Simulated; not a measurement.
(001) slab cut from the bulk of HfS, 15 Å of vacuum:

```
CELL_PARAMETERS angstrom
3.39856 0.00000 0.00000
-1.69928 2.94324 0.00000
0.00000 0.00000 27.07913
ATOMIC_POSITIONS crystal
S 0.66667 0.33333 0.27697
Hf 0.00000 0.00000 0.34069
S 0.66667 0.33333 0.40441
Hf 0.00000 0.00000 0.46814
S 0.66667 0.33333 0.53186
Hf 0.00000 0.00000 0.59559
S 0.66667 0.33333 0.65931
Hf 0.00000 0.00000 0.72303
```

Theory: DFT PBE, scalar-relativistic, plane waves, PAW. Cutoff 420 eV; k points 12×12×1 on the computed 8-atom cell (Γ-centred); Gaussian smearing, width 0.10 eV; no spin polarisation. The cell repeats along c with a dipole correction in the vacuum.

This base run converges in 10 iterations with a largest force of 2.540 eV/Å and a work function of 4.25 eV on the top face.

One setting at a time is then changed, some of them on purpose to poor values; changes count from the base run, energies are extrapolated to zero smearing, γ keeps the base's bulk energy, atoms stay where they are, a change of functional drops any dispersion correction, and risky runs are capped at 50 to 100 iterations.

Task: What happens with functional r2SCAN (500 eV)?

Result: It converges in 12 iterations; Δφ top (eV) +0.01, largest force (eV/Å) 2.827, largest change of a force (eV/Å) 0.362.

Task: What happens with at most 5 SCF iterations?

Result: It doesn't converge (5 iterations).

Task: What happens with vacuum of 22 Å?

Result: It converges in 10 iterations; ΔE (meV/atom) 0.0, Δγ (J/m²) 0.000, Δφ top (eV) 0.00, largest force (eV/Å) 2.540, largest change of a force (eV/Å) 0.000.

Task: What happens with vacuum of 3 Å?

Result: It converges in 46 iterations; ΔE (meV/atom) -1.9, Δγ (J/m²) -0.012, largest force (eV/Å) 2.478, largest change of a force (eV/Å) 3.080. The vacuum level falls under the Fermi level and electrons spill into the vacuum, so these numbers aren't the slab's own response.

Task: What happens with cutoff 700 eV?

Result: It converges in 10 iterations; ΔE (meV/atom) -0.8, Δφ top (eV) 0.00, largest force (eV/Å) 2.539, largest change of a force (eV/Å) 0.001.

Spin-orbit coupling is left out, which matters for the bands of heavy elements. In some of the runs (vacuum 3) charge leaks into the vacuum, so their work functions can be off.

Cost: 8 runs of about 9.8 core-minutes in all, on Arm Neoverse V2 (shared hosts).